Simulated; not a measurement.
Relaxed sheet of SnO:

```xyz
4
Lattice="3.8207 0.0000 0.0000 0.0000 3.8207 0.0000 0.0000 0.0000 30.6344" Properties=species:S:1:pos:R:3 pbc="T T F"
Sn    3.8201    3.8201   14.1352
O     3.8201    1.9098   15.3172
O     1.9098    3.8201   15.3172
Sn    1.9097    1.9098   16.4992
```

The calculation used DFT PBE+D3(BJ), scalar-relativistic, plane waves, PAW. Settings: cutoff 420 eV, Γ-centred mesh 6×6×1 on the computed 4-atom cell, Gaussian smearing of 0.02 eV; no spin polarisation. No periodic images along c.

Atoms relax at each strain; stress is positive in compression. Unstrained: gap 3.11 eV, thickness 2.364 Å.

Problem. Which strain in the plane gives ΔE (meV/cell) = 6.6, σxx (N/m) = -0.73, σyy (N/m) = -0.70?

Solution. Strain along y (x held) of +2 %. Stress that grows in proportion gives ΔE = ½σεA, with A = 14.60 Å² unstrained, so ε is about +2.1 %; negative stress means stretching. The gap is then 2.99 eV.

The reference crystal is a form of SnO, which isn't its usual structure.

Run times: 5 of the runs behind this (inputs of 4 to 8 atoms) took 12 to 99 s of wall time each (median 14 s), on 2 to 4 threads of various AMD EPYC and Intel Xeon processors. The hosts were shared, and the program was a development build.
